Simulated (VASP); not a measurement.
NiO2: single point with LDA+U

Crystal: NiO2.

```
Ni O
1.0
     2.43770   -1.40705    0.00000
     2.43770    1.40705    0.00000
    -1.60732    0.00000    4.52531
Ni O
1 2
Cartesian
  0.0000 0.0000 0.0000
  3.2268 0.0000 1.0453
  0.0413 0.0000 3.4800
```

```yaml
Program: VASP 6.6.1
Task: single point
Functional: LDA
Potentials_or_basis: VASP PAW LDA potentials, release 64 (Ni, O)
Cutoff: 520 eV
k_mesh: 8 × 8 × 4
Occupations: gaussian, width 0.05 eV
Spin: collinear spin, typed start
Starting_moments: "[4.0, 0.0, 0.0] μB"
Hubbard_terms: Ni d U = 2.0 eV
Dipole_correction: no
Further_INCAR_settings: ALGO = Normal; EDIFF = 1e-06; NBANDS = 22
```

```json
{
  "Pressure": "-25.3 GPa",
  "Largest force": "2.458 eV/Å",
  "Band gap on the k mesh": "0.88 eV, indirect (least direct gap 0.97 eV)",
  "Net moment": "0.00 μB per cell",
  "Valence electrons inside the program's atomic spheres": "Ni 9.36; O 4.82"
}
```

Forces in eV/Å, atoms in the order of the input:
```
Ni   0.000  0.000  0.000
O    0.204  0.000 -2.450
O   -0.204  0.000  2.450
```

Stress tensor (GPa, compression positive):
```
-24.59   0.00   2.18
  0.00 -23.59   0.00
  2.18   0.00 -27.63
```

Levels at points of the mesh, in eV from the valence-band top:
Spin up:
| k point | band 8 | band 9 | band 10 | band 11 | band 12 | band 13 | band 14 | band 15 |
| --- | --- | --- | --- | --- | --- | --- | --- | --- |
| (0.00, 0.00, 0.00) | -0.80 | -0.49 | -0.43 | -0.10 | 2.04 | 2.16 | 7.55 | 11.11 |
| (0.50, 0.00, 0.00) | -1.80 | -1.78 | -1.71 | -1.05 | 1.49 | 1.92 | 12.40 | 12.99 |
| (0.50, 0.50, 0.00) | -1.83 | -1.80 | -1.31 | -1.18 | 1.89 | 2.18 | 11.44 | 12.06 |
| (0.00, 0.00, 0.50) | -1.89 | -0.61 | -0.51 | -0.36 | 2.09 | 2.23 | 9.30 | 10.34 |
| (0.50, 0.00, 0.50) | -1.86 | -1.83 | -1.35 | -1.21 | 1.92 | 2.08 | 11.50 | 12.05 |
| (0.50, 0.50, 0.50) | -1.75 | -1.74 | -1.58 | -1.02 | 1.42 | 2.01 | 12.44 | 12.93 |
Spin down:
```csv
k point,band 9,band 10,band 11,band 12,band 13,band 14
"(0.00, 0.00, 0.00)",-0.49,-0.43,-0.10,2.04,2.16,7.55
"(0.50, 0.00, 0.00)",-1.78,-1.71,-1.05,1.49,1.92,12.40
"(0.50, 0.50, 0.00)",-1.80,-1.31,-1.18,1.89,2.18,11.44
"(0.00, 0.00, 0.50)",-0.61,-0.51,-0.36,2.09,2.23,9.30
"(0.50, 0.00, 0.50)",-1.83,-1.35,-1.21,1.92,2.08,11.50
"(0.50, 0.50, 0.50)",-1.74,-1.58,-1.02,1.42,2.01,12.44
```

Eigenvalues of the final occupation matrices:
| site | spin | trace | eigenvalues |
| --- | --- | --- | --- |
| site 1 d | 1 | 4.12 | 0.60 0.60 0.97 0.97 0.97 |
| site 1 d | 2 | 4.12 | 0.60 0.60 0.97 0.97 0.97 |

Run time: 62 s on 1 thread of Intel(R) Xeon(R) Platinum 8488C (Sapphire Rapids), with other jobs on the host, peak memory 0.2 GiB.

Caveat: the starting moments collapsed, and a magnetic state may lie lower; forces of over 1 eV/Å show positions far from the minimum, so gaps and moduli don't describe the material at rest. A k mesh can miss the band edges.
